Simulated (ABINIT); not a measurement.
Runs of ABINIT 10.8.3 (patched build) on TiRh. Symmetry: P4/mmm, No. 123, tetragonal system. Conventional cell: a = 2.988 Å, b = 2.988 Å, c = 3.350 Å, α = 90.00°, β = 90.00°, γ = 90.00°. Rh (site symmetry 4/mmm) is surrounded by 8 Ti at 2.70 Å and 4 Rh at 2.99 Å. Ti (site symmetry 4/mmm) is surrounded by 8 Rh at 2.70 Å and 4 Ti at 2.99 Å. 

```tsv
task	level	cell	cutoff (eV)	fine-grid cutoff	cutoff smearing ecutsm (Ha)	optimiser	force threshold (eV/Å)	dispersion computed by	gap on the mesh (eV)	pressure (GPa)
single point	r2SCAN	as given	517	1034.03 eV	-	-	-	-	none	(a)
single point	SCAN	as given	517	1034.03 eV	-	-	-	-	none	(b)
single point	BLYP	as given	517	1034.03 eV	-	-	-	-	none	8.1
single point	AM05	as given	517	1034.03 eV	-	-	-	-	none	-7.0
single point	PW91	as given	517	1034.03 eV	-	-	-	-	none	0.5
single point	WC	as given	517	1034.03 eV	-	-	-	-	none	-5.5
single point	PBE	as given	517	1034.03 eV	-	-	-	-	none	0.6
relaxation of cell and atoms	PBE+D3	relaxed	435	870.764 eV	0.5	LBFGS	0.02	simple-dftd3 1.7.0	none	0.0
```

Alike in all rows: potentials or basis JTH PAW PBE v2.0; no spin polarisation; k mesh 9 × 9 × 8; smearing fermi-dirac 0.05 eV.

Estimate the missing entries.

(a) -3.2; (b) -4.2.

Caveats: the PAW data sets were made with another functional, which shifts forces and pressure a little (some runs); pairwise dispersion overbinds metals, which lowers pressure and volume (some runs).

A k mesh can miss the band edges, and the runs leave out spin-orbit coupling on Rh.

A gap of «none» marks a metal or a gap under the smearing width.

Timing: 8 timed runs behind this (inputs of 2 atoms) needed 43 s to 5.3 min of wall time each (median 55 s), on one thread of Arm Neoverse V1 or Arm Neoverse V2. For example: PBE single point, 43 s; WC single point, 46 s; BLYP single point, 53 s; AM05 single point, 58 s; SCAN single point, 2.9 min; PBE+D3 cell relaxation, 5.3 min. Each time covers all that its run computed. The hosts were shared, so the times are rough.
